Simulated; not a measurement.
ScAl: ideal shear of a crystal plane

Computed with DFT PBEsol, scalar-relativistic, plane waves, PAW. Settings: plane waves to 420 eV, k-mesh 14×11×5 (Γ-centred), Gaussian smearing 0.15 eV. No spin polarisation. Energies are free energies at this smearing, counted from the undisturbed cell; pressure is positive in compression.

The starting cell (relaxed at this level; it needn't be the usual structure):

```
Sc Al
1.0
    -3.29071    0.00000    0.00000
     0.00000    0.00000   -4.33681
     0.00000  -11.01727    0.00000
Sc Al
4 4
Direct
  0.00000 0.75000 0.58726
  0.50000 0.75000 0.08726
  0.00000 0.25000 0.91274
  0.50000 0.25000 0.41274
  0.00000 0.75000 0.31960
  0.50000 0.75000 0.81960
  0.00000 0.25000 0.18040
  0.50000 0.25000 0.68040
```

The cut lies on the cell's a–b face, a (0 -1 0) plane (indices in the standard cell, whose axes needn't be the Cartesian ones shown) of area 14.27 Å², between layers 1.92 Å apart. Vector c is tilted by f times 1·a − 1·b (length 5.444 Å) with the atoms' Cartesian places fixed: one unrelaxed fault a cell. The traction is dγ/du, the slope of γ against the slip u in Å. Some rows repeat others by symmetry and weren't run.

| f | γ (mJ/m²) | traction (GPa) |
| --- | --- | --- |
| 0.0000 | 0 | 0.0 |
| 0.0833 | 156 | 7.1 |
| 0.1667 | 656 | 14.8 |
| 0.2500 | 1471 | 21.0 |
| 0.3333 | 2608 | 29.5 |
| 0.4167 | 4023 | 29.5 |
| 0.5000 | 4835 | 0.0 |
| 0.5833 | 4023 | -29.5 |
| 0.6667 | 2608 | -29.5 |
| 0.7500 | 1471 | -21.0 |
| 0.8333 | 656 | -14.8 |
| 0.9167 | 156 | -7.1 |

Problem. Read off the first barrier and the stress needed to climb it, and compare with Frenkel's sinusoid.

Solution. The first sampled maximum lies at f = 0.500, a slip of 2.72 Å, with γ ≈ 4835 mJ/m², which stands in for the unstable fault energy γ_us, and the steepest sampled slope before it is 29.5 GPa. A sinusoid γ = γ_us sin²(πu/λ) with its maximum there has λ = 5.44 Å and a largest slope πγ_us/λ = 27.9 GPa (1 mJ/m² per Å = 0.01 GPa).

Problem. Is there a metastable fault on this line?

Solution. Apart from points where γ returns to about zero, no local minimum shows among the samples, so at this sampling the line offers no fault for a dislocation to split on; a fault can still lie off the line.

The cut is rigid; relaxing the faces lowers these energies and usually the stresses.

In a metal these slopes depend on the k mesh and the smearing.

Cost: 7 runs of about 7 core-minutes in all, on Intel Xeon 6975P-C (Granite Rapids) (shared hosts).